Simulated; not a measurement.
# MnNi3: how the settings move a single-point run

Aim: see which settings change the result for MnNi3, by how much, and at what cost.

Method: reference: DFT, PBE, all-electron LAPW, scalar-relativistic.

## (1) Starting point

Symmetry: Pm-3m, No. 221, cubic system. The conventional cell has a = 3.593 Å, b = 3.593 Å, c = 3.593 Å, α = 90.00°, β = 90.00°, γ = 90.00°. Mn (site symmetry m-3m) is surrounded by 12 Ni at 2.54 Å. Ni (site symmetry 4/mmm) is surrounded by 4 Mn at 2.54 Å and 8 Ni at 2.54 Å.

Coordinates:

```xyz
4
Lattice="3.5930 0.0000 0.0000 0.0000 3.5930 0.0000 0.0000 0.0000 3.5930" Properties=species:S:1:pos:R:3 pbc="T T T"
Mn    0.0000    0.0000    0.0000
Ni    0.0000    1.7965    1.7965
Ni    1.7965    0.0000    1.7965
Ni    1.7965    1.7965    0.0000
```

## (2) The reference run

File input.yaml:

```yaml
crystal:
  lattice:
    - [3.593, 0.0, 0.0]
    - [0.0, 3.593, 0.0]
    - [0.0, 0.0, 3.593]
  atoms:
    - { symbol: Mn, position: [0.0, 0.0, 0.0], spin: 4.0 }
    - { symbol: Ni, position: [0.0, 0.5, 0.5], spin: 1.5 }
    - { symbol: Ni, position: [0.5, 0.0, 0.5], spin: 1.5 }
    - { symbol: Ni, position: [0.5, 0.5, 0.0], spin: 1.5 }
magnetization:
  spin_polarized: true
kpoints:
  mp_grid: { grid: [11, 11, 11] }
  band_path:
    path:
      - [0.0, 0.0, 0.0]
      - [0.0, 0.5, 0.0]
      - [0.5, 0.5, 0.0]
      - [0.0, 0.0, 0.0]
      - [0.5, 0.5, 0.5]
      - [0.0, 0.5, 0.0]
      - [0.5, 0.5, 0.5]
      - [0.5, 0.5, 0.0]
    npoints: 14
scf:
  occupations: { method: fermi_dirac, width: 0.05 }
hamiltonian:
  xc: pbe
  pseudopotentials: { kind: all_electron, lapw: { basis_error: 0.001 } }
output:
  forces: true
  stress: true
  eigenvalues: true
  populations: true
  dos: { projected: true, de: 0.2, e_range: [-14, 8] }
```

Started as:

```sh
dft run input.yaml --threads 1 --pin off --max-ram 6144MiB --backend cpu --events-out ev --progress --plain --runs-dir out
```

## (3) Variant: mp_grid.shift [0.5, 0.5, 0.5]

input.yaml: that of step 2 with these lines changed.

```diff
@@ -13,3 +13,3 @@
 kpoints:
-  mp_grid: { grid: [11, 11, 11] }
+  mp_grid: { grid: [11, 11, 11], shift: [0.5, 0.5, 0.5] }
   band_path:
@@ -35,2 +35 @@
   populations: true
-  dos: { projected: true, de: 0.2, e_range: [-14, 8] }
```

## (4) Changed: mp_grid.shift [0.5, 0.5, 0.5], mixing.algorithm msr1, mixing.beta 0.05, mixing.ndim 16

input.yaml: that of step 2 with these lines changed.

```diff
@@ -13,3 +13,3 @@
 kpoints:
-  mp_grid: { grid: [11, 11, 11] }
+  mp_grid: { grid: [11, 11, 11], shift: [0.5, 0.5, 0.5] }
   band_path:
@@ -27,2 +27,3 @@
   occupations: { method: fermi_dirac, width: 0.05 }
+  mixing: { algorithm: msr1, beta: 0.05, ndim: 16 }
 hamiltonian:
@@ -35,2 +36 @@
   populations: true
-  dos: { projected: true, de: 0.2, e_range: [-14, 8] }
```

**Question.** What will these runs give? Wanted: for each run, ending; energy change; pressure; abs. moment; force.

**Answer**, as computed:

| run | ending | energy change | pressure (GPa) | abs. moment (μB) | force (eV/Å) | cycles | time |
| --- | --- | --- | --- | --- | --- | --- | --- |
| reference | converged | 0 | -3.9 | 5.38 | 0.00 | 11 | 2.2 min |
| 1: mp_grid.shift [0.5, 0.5, 0.5] | converged | +0.5 meV/atom | -3.7 | 5.40 | 0.00 | 11 | 2.4 min |
| 2: mp_grid.shift [0.5, 0.5, 0.5], mixing.algorithm msr1, mixing.beta 0.05, mixing.ndim 16 | converged | +0.5 meV/atom | -3.7 | 5.40 | 0.00 | 12 | 2.3 min |

Times don't compare one to one where runs were asked for different outputs or read a saved state (see the inputs); cycles may leave out searches for a lower state.

Residual by cycle in the longest SCF loop of each run; runs are numbered as in the table. The quantity is the density residual dr2, in eV.

| cycle | reference | run 1 | run 2 |
| --- | --- | --- | --- |
| 1 | 0.133 | 0.135 | 0.135 |
| 2 | 0.0191 | 0.0194 | 0.111 |
| 3 | 0.558 | 0.55 | 0.26 |
| 4 | 0.0014 | 0.00115 | 0.00314 |
| 5 | 0.00211 | 0.002 | 0.00789 |
| 6 | 0.00136 | 0.00138 | 0.00101 |
| 7 | 1.5e-4 | 1.4e-4 | 2.5e-4 |
| 8 | 1.1e-5 | 1.8e-5 | 4.6e-5 |
| 9 | 2.0e-7 | 4.1e-7 | 2.7e-6 |
| 10 | 1.4e-8 | 3.4e-8 | 4.6e-7 |
| 11 | 2.5e-8 | 4.1e-9 | 8.3e-9 |
| 12 | - | - | 1.3e-9 |

What this shows: Of the converged runs whose energies compare with the reference's, «mp_grid.shift [0.5, 0.5, 0.5]» moves the energy most (+0.5 meV/atom). The pressure spans -3.9 to -3.7 GPa over the reference and the converged variants.

Timing: 3 timed runs behind this (inputs of 4 atoms) took 2.2 to 2.4 min of wall time each, on one thread of Intel Xeon Platinum 8488C (Sapphire Rapids). The hosts were shared, and the program was a development build.
